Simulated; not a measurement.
The system is Nb2O5.

```xyz
7
Lattice="6.5037 -1.9294 0.0000 6.5037 1.9294 0.0000 -0.0588 0.0000 4.0182" Properties=species:S:1:pos:R:3 pbc="T T T"
Nb    1.9019    0.0000    0.2735
Nb   11.0468    0.0000    3.7447
O     4.0375    0.0000    3.9964
O     8.9111    0.0000    0.0218
O     0.0000    0.0000    0.0000
O     1.9083    0.0000    2.0719
O    11.0404    0.0000    1.9463
```

The cell comes from a database or a generator and needn't be the stable form of this composition.

Base run:

* Program: an electronic-structure code
* Functional: PBE
* Potentials or basis: built-in PAW
* Cutoff: 420 eV (not typed: the program's choice for these potentials)
* k mesh: 5 × 5 × 5
* Occupations: fermi-dirac, width 0.05 eV
* Spin: no spin polarisation

Its results: band gap on the k mesh 2.32 eV, indirect (least direct gap 2.89 eV); pressure -2.1 GPa; largest force 0.533 eV/Å.

The run is repeated on the same cell with these changes: hubbard terms from none to Nb d U = 2 eV; hubbard projectors from none to ortho-atomic (the default). What comes out?

Band gap on the k mesh 2.50 eV, indirect (least direct gap 3.09 eV); pressure -1.6 GPa; largest force 0.439 eV/Å.

The U term pushes filled and empty states of the shell apart.

Caveats: odd divisions of the mesh miss points on the zone boundary, where band edges often lie, so the gap on the mesh can be too wide; the density of states is complete only up to the lowest level of the last band computed.

A k mesh can miss the band edges.

Of two timed runs behind this (inputs of 7 atoms), the shorter took 8.1 s of wall time and the longer 9 s, on 4 threads of Arm Neoverse V2. Launch command: `dft run input.yaml --threads 4 --pin off --max-ram 11264MiB --backend cpu --events-out ev --progress --plain --runs-dir out`. The hosts were shared, so the times are rough. The program was a development build.
